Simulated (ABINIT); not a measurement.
Input of an ABINIT 10.8.3 (patched build) run:

run.abi

```
# Pseudopotentials
pp_dirpath "./"
pseudos "Co.upf, Ti.upf"

# Structure
acell 3*1.0 Angstrom
rprim
     3.5710000000     0.0000000000     0.0000000000
     0.0000000000     3.5710000000     0.0000000000
     0.0000000000     0.0000000000     3.5710000000
ntypat 2
znucl 27 22
natom 4
typat 1 1 1 2
xred
     0.5000000000     0.5000000000     0.0000000000
     0.5000000000     0.0000000000     0.5000000000
     0.0000000000     0.5000000000     0.5000000000
     0.0000000000     0.0000000000     0.0000000000

# Plane-wave basis
ecut 48.0

# k points
kptopt 1
ngkpt 5 5 5
nshiftk 1
shiftk 0.0 0.0 0.0

# Exchange and correlation
ixc 11

# Bands and occupations
nband 40
occopt 3
tsmear 0.05 eV

# Spin
nsppol 2
spinat
     0.0000000000     0.0000000000     2.0000000000
     0.0000000000     0.0000000000     2.0000000000
     0.0000000000     0.0000000000     2.0000000000
     0.0000000000     0.0000000000     1.0000000000

# SCF cycle
nstep 100
tolvrs 1.0e-10

# Output
iomode 3
prtwf 0
prtden 0
prteig 0
prtebands 0
prtvol 2
```

Potentials or basis: PseudoDojo NC SR PBE v0.5 standard.

The run is started by

```console
$ abinit run.abi > log 2>&1
```

**Question.** What does it give for the net moment?

**Answer.** 2.41 μB per cell.

**Question.** Estimate the band gap on the k mesh.

**Answer.** None (metal or under the smearing width).

**Question.** Predict the pressure.

**Answer.** 5.7 GPa.

Caveat: small starting moments can end in a higher magnetic state in this program.

Run time: a run of the PBE single point behind this (4 atoms in its input) took 4.2 min on one thread of Arm Neoverse V1. The host was shared, so the time is rough.
